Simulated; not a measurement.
# TlPd3 (I4/mmm): equation of state

Aim: energy against volume of TlPd3 in PBE, for its equilibrium volume and stiffness.

All numbers are computed with an electronic-structure code; they aren't measurements. Logs are shortened: lines on timing, memory, paths and dates and some standing lists are left out, and cuts for length are marked.

**1. The structure**

It takes space group I4/mmm (No. 139, tetragonal). Conventional cell: a = 4.181 Å, b = 4.181 Å, c = 7.592 Å, α = 90.00°, β = 90.00°, γ = 90.00°. Around Tl (site symmetry 4/mmm) lie 12 Pd at 2.82 to 2.96 Å. Around Pd (site symmetry -4m2) lie 4 Tl at 2.82 Å and 8 Pd at 2.82 to 2.96 Å. Around Pd (site symmetry 4/mmm) lie 8 Pd at 2.82 Å and 4 Tl at 2.96 Å.

The cell comes from a database or a generator and needn't be the stable form of this composition.

**2. Single point, PBE, 15.59 Å³/atom (volume scaled by 0.94)**

Input file input.yaml:

```yaml
crystal:
  lattice:
    - [-2.0476884321, 2.0476884321, 3.7186608214]
    - [2.0476884321, -2.0476884321, 3.7186608214]
    - [2.0476884321, 2.0476884321, -3.7186608214]
  atoms:
    - { symbol: Tl, position: [0.0, 0.0, 0.0] }
    - { symbol: Pd, position: [0.25, 0.75, 0.5] }
    - { symbol: Pd, position: [0.75, 0.25, 0.5] }
    - { symbol: Pd, position: [0.5, 0.5, 0.0] }
hamiltonian:
  xc: pbe
  pseudopotentials: { kind: paw }
kpoints:
  mp_grid: { grid: [9, 9, 9] }
scf:
  occupations: { method: fermi_dirac, width: 0.05 }
output:
  forces: true
  stress: true
  eigenvalues: true
```

Potentials or basis: built-in PAW.

Command:

```console
$ dft run input.yaml --threads 2 --pin off --max-ram 5120MiB --backend cpu --events-out ev --progress --plain --runs-dir out
```

What it wrote:

```text
Warning: RAYON_NUM_THREADS=2 ignored (pool sized by the plan → 2); use --threads N
Engine: dft, x86_64-unknown-linux-gnu
Pseudopotentials: kind: paw
Pseudopotential: Tl, paw, valence charge 13, recommended cutoff 420 eV (normal), Tl.paw
Pseudopotential: Pd, paw, valence charge 18, recommended cutoff 420 eV (normal), Pd.paw
Functional definition: PBE
  parameter kappa = 0.804
  parameter beta = 0.06672455060314922
  exchange = pbe_x(kappa = kappa, mu = beta*pi^2/3)
  correlation = pbe_c(beta = beta)
Crystal: 4 atoms, lattice volume = 62.370 Å³
Basis set: ecut = 420 eV, 1217 PW (Γ), exchange–correlation on 64×64×64 points (8 copies of the dense FFT grid, shifted against one another)
Bands: 41, of which v1, the nominal top of the filled ones, is band 34 counted from 1 (33 counted from 0)
Symmetry: 16 space group operations
Space group: I4/mmm (ITA 139), of the structure as read, at distance tolerance 4.0e-5 Å
k-points: 75 of 729
Non-local potential: Tl, projectors of the file, l = 0: 2, l = 1: 2, l = 2: 2, l = 3: 1
Non-local potential: Pd, projectors of the file, l = 0: 2, l = 1: 2, l = 2: 2, l = 3: 1
PAW form: soft (Blöchl's): semilocal exchange-correlation on the pseudo side does not see the compensation charge
PAW one-centre angular grid: Tl, 590 points (default); XC on 64 Gauss nodes
PAW one-centre angular grid: Pd, 590 points (default); XC on 64 Gauss nodes
Initial density: superposition of atomic densities (neutral atoms: chi_scale 0, normalization atom), corrected by the library's trained network
Initial wavefunctions: pseudopotential atomic-orbital guess
Functional: x = pbe(κ = 0.804, μ = 0.2195149727645171), c = pbe(β = 0.06672455060314922)
SCF iter   1: F=—  HF=-32363.259661 eV  |F-HF|=—  |Δ(HF+E_count)|=         —  Δρ=3.45e-3  dr2=1.70e-3  ethr=1.77e-3  ⟨swp⟩=5.9  Hψ=11762  notcnv=0  defer=4
preconditioner: auto → Kerker (q_TF=auto, 2.761 Å⁻¹)  [metal: Δε(μ)=0.021 eV  Ē_g=11.260 eV  σ=0.050 eV  W_gap=0.10  n_scr=22 (ndim 8)  ℏωp=30.8 eV  f_vac=0.000  D(μ)=1.42/eV (n_scr^D=10)]
SCF iter   2: F=—  HF=-32363.260714 eV  |F-HF|=—  |Δ(HF+E_count)|=   1.05e-3  Δρ=1.83e-3  dr2=4.98e-4  ethr=2.53e-6  ⟨swp⟩=2.2  Hψ=4869  notcnv=0  defer=44
SCF iter   3: F=—  HF=-32363.260870 eV  |F-HF|=—  |Δ(HF+E_count)|=   1.56e-4  Δρ=1.83e-4  dr2=1.40e-5  ethr=7.44e-7  ⟨swp⟩=2.9  Hψ=5434  notcnv=0  defer=44
SCF iter   4: F=—  HF=-32363.260864 eV  |F-HF|=—  |Δ(HF+E_count)|=   5.79e-6  Δρ=5.74e-5  dr2=1.45e-6  ethr=2.09e-8  ⟨swp⟩=2.6  Hψ=4607  notcnv=0  defer=44
iter 5 did not close the SCF: its close was put off for the readings that it lacked (scf_convergence_deferred on its scf_iter line)
SCF iter   5: F=-32363.260864 eV  HF=-32363.260864 eV  |F-HF|=1.61e-8  |Δ(HF+E_count)|=   1.92e-7  Δρ=1.22e-5  dr2=8.10e-8  ethr=2.16e-9  ⟨swp⟩=1.1  Hψ=2933  notcnv=0  defer=44
SCF iter   6: F=-32363.260864 eV  HF=-32363.260864 eV  |F-HF|=4.62e-9  |Δ(HF+E_count)|=   2.19e-9  Δρ=3.97e-6  dr2=1.07e-8  ethr=1.21e-10  ⟨swp⟩=5.6  Hψ=12178  notcnv=0
SCF 1 converged in 6 iterations: F = -32363.260864 eV  dr2 = 1.07e-8
SCF converged after 6 iterations
Free energy (F): -32363.260864 eV
Harris-Foulkes:  -32363.260864 eV  (|F-HF|=4.62e-9)
Internal energy: -32363.248510 eV  (E = F + TS)
E sigma→0 (E₀):  -32363.254687 eV
Entropy (-TS):   -0.012354 eV (-3.088 meV/atom)
Fermi energy:    19.347077 eV
--- Per-component energies (eV) ---
  E_band       = -312.621338
  E_kinetic    = 1890.236006
  E_local      = -6166.643011  (includes V_loc(G=0)·N_el)
  E_nonlocal   = 971.094738
  E_hartree    = 2523.322465
  E_xc         = -738.582279
  E_vxc        = -780.223880  (∫ρ·V_xc dr)
  E_paw        = -21423.221461  (= ΣΔE_a)
  E_vpaw       = -1273.735020  (= ΣTr[D̂ρ^β])
  E_aug_tail   = 0.000674  (compensation charges beyond the density's cutoff)
  E_ewald      = -9419.455642
  E_smearing   = -0.012354  (= −TS)
  E_closure    = 0.000000  (closes the sum)
  Σ components = -32363.260864   (vs F -32363.260864, Δ=0.00e0)
--- Forces (eV/Å), atoms counted from 1 ---
  atom   1  Tl    -0.00000000     0.00000000     0.00000000
  atom   2  Pd    -0.00000000     0.00000000     0.00000000
  atom   3  Pd     0.00000000    -0.00000000     0.00000000
  atom   4  Pd     0.00000000     0.00000000     0.00000000
  max |Σ_I F_I| component: 1.73e-18 eV/Å
--- Stress (GPa, compression-positive) ---
       14.642191      -0.000000       0.000000
       -0.000000      14.642191       0.000000
       -0.000000      -0.000000      15.241936
  P = ⅓ Tr σ = 14.8421 GPa (148.421 kbar)
--- Band table (eV; the first three rows and the last of 75) ---
  k-point 0: bands = ["-64.7047", "-64.6833", "-64.4915", "-30.5432", "-30.4951", "-30.4951", "-30.4851", "-30.4084", "-30.4084", "-30.2562", "-30.2562", "-30.1635", "7.8015", "7.8228", "7.8437", "7.8631", "7.8631", "9.6439", "14.8544", "15.0379", "15.3212", "15.3483", "15.3483", "16.1840", "16.1840", "16.5509", "17.8378", "17.8779", "18.2656", "18.4459", "18.5679", "18.5679", "19.0734", "21.8765", "23.2416", "25.3305", "25.3305", "26.6829", "26.6829", "27.6609", "28.0039"]
  k-point 1: bands = ["-64.7033", "-64.6844", "-64.4918", "-30.5413", "-30.4970", "-30.4948", "-30.4804", "-30.4183", "-30.4016", "-30.2620", "-30.2535", "-30.1636", "7.8314", "7.8450", "7.8483", "7.8683", "7.8685", "9.8822", "14.8779", "15.0049", "15.1446", "15.4870", "15.5721", "16.1368", "16.1970", "16.5465", "17.7831", "17.8706", "18.0082", "18.2311", "18.2575", "18.3239", "18.9924", "22.6603", "22.7508", "24.2563", "25.1966", "25.7229", "26.6901", "27.9830", "28.8320"]
  k-point 2: bands = ["-64.6997", "-64.6871", "-64.4926", "-30.5388", "-30.5150", "-30.4992", "-30.4460", "-30.4429", "-30.3884", "-30.2735", "-30.2471", "-30.1643", "7.8085", "7.8622", "7.8783", "7.9046", "7.9298", "10.5401", "14.2560", "15.3629", "15.3848", "15.8562", "15.8658", "15.9674", "16.3109", "16.5951", "17.1271", "17.4210", "17.8277", "17.9013", "17.9861", "18.1450", "18.8783", "22.1345", "22.4773", "23.0749", "24.7011", "25.1388", "25.5265", "28.7261", "30.4123"]
  k-point 74: bands = ["-64.7011", "-64.6840", "-64.4944", "-30.5274", "-30.5237", "-30.5061", "-30.4795", "-30.3868", "-30.3825", "-30.2531", "-30.2529", "-30.2010", "7.6837", "7.8029", "7.8055", "7.8392", "7.9109", "11.3281", "13.9076", "15.1734", "15.3067", "15.4682", "15.4994", "15.6784", "16.8986", "17.3197", "17.5021", "17.5426", "18.1207", "18.2535", "18.7050", "18.7994", "19.0208", "19.0579", "19.4574", "20.6587", "25.5477", "27.6981", "30.2120", "30.4045", "30.8175"]
```

Run time: 5.9 s. Hardware: 2 threads of Intel Xeon at 2.70GHz, shared host; peak memory 0.45 GiB.

What came out:

```
Free energy            : -32363.2609 eV
Pressure               : 14.8 GPa
Band gap on the k mesh : none (metal or under the smearing width)
```

**3. Single point, PBE, 15.92 Å³/atom (volume scaled by 0.96)**

Edit input.yaml of step 2 so:

```diff
@@ -2,5 +2,5 @@
   lattice:
-    - [-2.0476884321, 2.0476884321, 3.7186608214]
-    - [2.0476884321, -2.0476884321, 3.7186608214]
-    - [2.0476884321, 2.0476884321, -3.7186608214]
+    - [-2.0621092483, 2.0621092483, 3.7448494365]
+    - [2.0621092483, -2.0621092483, 3.7448494365]
+    - [2.0621092483, 2.0621092483, -3.7448494365]
   atoms:
@@ -21 +21,5 @@
   eigenvalues: true
+  write_density: true
+  write_potential: true
+  elf: true
+  volumetric_format: npy
```

Potentials or basis: built-in PAW.

Command:

```console
$ dft run input.yaml --threads 2 --pin off --max-ram 5120MiB --backend cpu --events-out ev --progress --plain --runs-dir out
```

Run time: 7.3 s. Hardware: 2 threads of Intel Xeon at 2.70GHz, shared host; peak memory 0.46 GiB.

It converged, with:

| Item | Value |
| --- | --- |
| Free energy | -32363.3659 eV |
| Pressure | 10.6 GPa |
| Band gap on the k mesh | none (metal or under the smearing width) |

**4. Single point, PBE, 16.26 Å³/atom (volume scaled by 0.98)**

Edit input.yaml of step 3 so:

```diff
@@ -2,5 +2,5 @@
   lattice:
-    - [-2.0621092483, 2.0621092483, 3.7448494365]
-    - [2.0621092483, -2.0621092483, 3.7448494365]
-    - [2.0621092483, 2.0621092483, -3.7448494365]
+    - [-2.0763311408, 2.0763311408, 3.7706768005]
+    - [2.0763311408, -2.0763311408, 3.7706768005]
+    - [2.0763311408, 2.0763311408, -3.7706768005]
   atoms:
```

Command:

```console
$ dft run input.yaml --threads 2 --pin off --max-ram 5120MiB --backend cpu --events-out ev --progress --plain --runs-dir out
```

It took 9.3 s on 2 threads of Intel Xeon at 2.70GHz, shared host; peak memory 0.47 GiB.

Results (log left out):

* Free energy: -32363.4380 eV
* Pressure: 6.9 GPa
* Band gap on the k mesh: none (metal or under the smearing width)

**5. Single point, PBE, 16.59 Å³/atom**

Edit input.yaml of step 4 so:

```diff
@@ -2,5 +2,5 @@
   lattice:
-    - [-2.0763311408, 2.0763311408, 3.7706768005]
-    - [2.0763311408, -2.0763311408, 3.7706768005]
-    - [2.0763311408, 2.0763311408, -3.7706768005]
+    - [-2.0903608308, 2.0903608308, 3.7961551193]
+    - [2.0903608308, -2.0903608308, 3.7961551193]
+    - [2.0903608308, 2.0903608308, -3.7961551193]
   atoms:
@@ -21,5 +21 @@
   eigenvalues: true
-  write_density: true
-  write_potential: true
-  elf: true
-  volumetric_format: npy
```

Command:

```console
$ dft run input.yaml --threads 2 --pin off --max-ram 5120MiB --backend cpu --events-out ev --progress --plain --runs-dir out
```

Wall time 7.5 s (2 threads of Intel Xeon at 2.70GHz, shared host); peak memory 0.48 GiB.

The run converged. Its results:

| Quantity | Value |
| --- | --- |
| Free energy | -32363.4812 eV |
| Pressure | 3.6 GPa |
| Band gap on the k mesh | none (metal or under the smearing width) |

**6. Single point, PBE, 16.92 Å³/atom (volume scaled by 1.02)**

Edit input.yaml of step 5 so:

```diff
@@ -2,5 +2,5 @@
   lattice:
-    - [-2.0903608308, 2.0903608308, 3.7961551193]
-    - [2.0903608308, -2.0903608308, 3.7961551193]
-    - [2.0903608308, 2.0903608308, -3.7961551193]
+    - [-2.1042046835, 2.1042046835, 3.8212959521]
+    - [2.1042046835, -2.1042046835, 3.8212959521]
+    - [2.1042046835, 2.1042046835, -3.8212959521]
   atoms:
```

Potentials or basis: built-in PAW.

Command:

```console
$ dft run input.yaml --threads 2 --pin off --max-ram 5120MiB --backend cpu --events-out ev --progress --plain --runs-dir out
```

Run time: 6.3 s. Hardware: 2 threads of Intel Xeon at 2.70GHz, shared host; peak memory 0.47 GiB.

It converged, with:

- Free energy: -32363.4988 eV
- Pressure: 0.7 GPa
- Band gap on the k mesh: none (metal or under the smearing width)

**7. Single point, PBE, 17.25 Å³/atom (volume scaled by 1.04)**

Edit input.yaml of step 6 so:

```diff
@@ -2,5 +2,5 @@
   lattice:
-    - [-2.1042046835, 2.1042046835, 3.8212959521]
-    - [2.1042046835, -2.1042046835, 3.8212959521]
-    - [2.1042046835, 2.1042046835, -3.8212959521]
+    - [-2.1178687331, 2.1178687331, 3.8461102575]
+    - [2.1178687331, -2.1178687331, 3.8461102575]
+    - [2.1178687331, 2.1178687331, -3.8461102575]
   atoms:
```

Command:

```console
$ dft run input.yaml --threads 2 --pin off --max-ram 5120MiB --backend cpu --events-out ev --progress --plain --runs-dir out
```

Wall time 7.4 s (2 threads of Intel Xeon at 2.70GHz, shared host); peak memory 0.47 GiB.

Results (log left out):

| Quantity | Value |
| --- | --- |
| Free energy | -32363.4940 eV |
| Pressure | -1.8 GPa |
| Band gap on the k mesh | none (metal or under the smearing width) |

**8. Single point, PBE, 17.58 Å³/atom (volume scaled by 1.06)**

Edit input.yaml of step 7 so:

```diff
@@ -2,5 +2,5 @@
   lattice:
-    - [-2.1178687331, 2.1178687331, 3.8461102575]
-    - [2.1178687331, -2.1178687331, 3.8461102575]
-    - [2.1178687331, 2.1178687331, -3.8461102575]
+    - [-2.1313587066, 2.1313587066, 3.8706084355]
+    - [2.1313587066, -2.1313587066, 3.8706084355]
+    - [2.1313587066, 2.1313587066, -3.8706084355]
   atoms:
```

Command:

```console
$ dft run input.yaml --threads 2 --pin off --max-ram 5120MiB --backend cpu --events-out ev --progress --plain --runs-dir out
```

Run time: 6.2 s. Hardware: 2 threads of Intel Xeon at 2.70GHz, shared host; peak memory 0.48 GiB.

Results (log left out):

```
Free energy            : -32363.4696 eV
Pressure               : -4.0 GPa
Band gap on the k mesh : none (metal or under the smearing width)
```

**9. Equation of state, PBE**

Potentials or basis: built-in PAW.

This step only gathers the single runs of the series.

What came out:

| Quantity | Value |
| --- | --- |
| Equilibrium volume | 17.01 Å³/atom |
| Bulk modulus at fixed shape and positions | 134 GPa |
| Pressure derivative of the bulk modulus | 5.6 |

Energy against volume, from the lowest point:
```tsv
volume (Å³/atom)	energy (meV/atom)
15.592	59.49
15.924	33.23
16.256	15.20
16.588	4.41
16.919	0.00
17.251	1.19
17.583	7.31
```

Caveat: the cell was scaled at fixed shape and fractional positions, which overstates the stiffness of a crystal with free parameters, most of all of layers and chains. Spin-orbit coupling is left out, which matters for the levels of Tl.
